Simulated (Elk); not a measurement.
MnRh (Pm-3m): Fourier components of the computed spin density

```
Mn Rh
1.0
     3.04400    0.00000    0.00000
     0.00000    3.04400    0.00000
     0.00000    0.00000    3.04400
Mn Rh
1 1
Cartesian
  0.0000 0.0000 0.0000
  1.5220 1.5220 1.5220
```

The source of the geometry is a structure as deposited in COD; atoms and cell stay fixed.

Settings: PBE, 11×11×11 k mesh, Fermi–Dirac smearing of 0.05 eV. Elk is version 11.2.3 with local patches, all-electron APW+lo. Site moments are integrated in spheres about the atoms. Seed fields start moments on Mn1↑, Rh2↑.

Site moments (μB): Mn1 3.44, Rh2 0.50. Cell moment 4.06 μB.

F_M is the Fourier component of the spin density over the cell (no orbital part, no thermal factor), F_c that of the electron density; indices refer to the reciprocal vectors of the cell shown.

| h k l | equivalent reflections | sin θ/λ (1/Å) | size of F_M (μB/cell) | size of F_c (e/cell) |
| --- | --- | --- | --- | --- |
| 0 0 0 | 1 | 0.000 | 4.063 | 70.00 |
| 0 0 -1 | 6 | 0.164 | 2.357 | ? |
| 1 -1 0 | 12 | 0.232 | 2.311 | 51.84 |
| -1 1 1 | 8 | 0.285 | ? | 15.12 |
| 0 2 0 | 6 | 0.329 | 1.432 | 44.17 |
| -1 -2 0 | 24 | 0.367 | 0.954 | 13.82 |
| -1 1 -2 | 24 | 0.402 | 0.830 | ? |
| -2 2 0 | 12 | 0.465 | 0.534 | 35.86 |
| -3 0 0 | 6 | 0.493 | 0.432 | 12.41 |
| 2 -1 2 | 24 | 0.493 | 0.494 | 12.46 |
| 1 3 0 | 24 | 0.519 | 0.456 | 33.22 |
| -3 -1 -1 | 24 | 0.545 | 0.326 | 11.99 |
| -2 2 -2 | 8 | 0.569 | 0.148 | 31.23 |
| 0 -2 3 | 24 | 0.592 | 0.235 | 11.63 |
| 1 -3 -2 | 48 | 0.615 | 0.128 | 29.61 |
| 0 0 4 | 6 | 0.657 | 0.250 | 28.26 |
| -2 2 -3 | 24 | 0.677 | 0.113 | 10.98 |
| 1 0 -4 | 24 | 0.677 | 0.084 | 10.93 |

Fill in "size of F_c (e/cell)" for the row "0 0 -1".

17.78.

Give the missing entry: row "-1 1 1", column "size of F_M (μB/cell)".

1.416.

Give the missing entry: row "-1 1 -2", column "size of F_c (e/cell)".

39.35.

Elk makes no search for lower states. These are results for the start and cell typed. The real compound can order otherwise, in a larger cell, or not at all, since semilocal functionals at zero temperature often overstate magnetism.

The Elk run behind this (2 atoms in its input) took 40 s (wall time) on 2 threads of Intel Xeon 6975P-C (Granite Rapids). The command was `OMP_NUM_THREADS=2 elk`. The host was shared, so the time is rough.
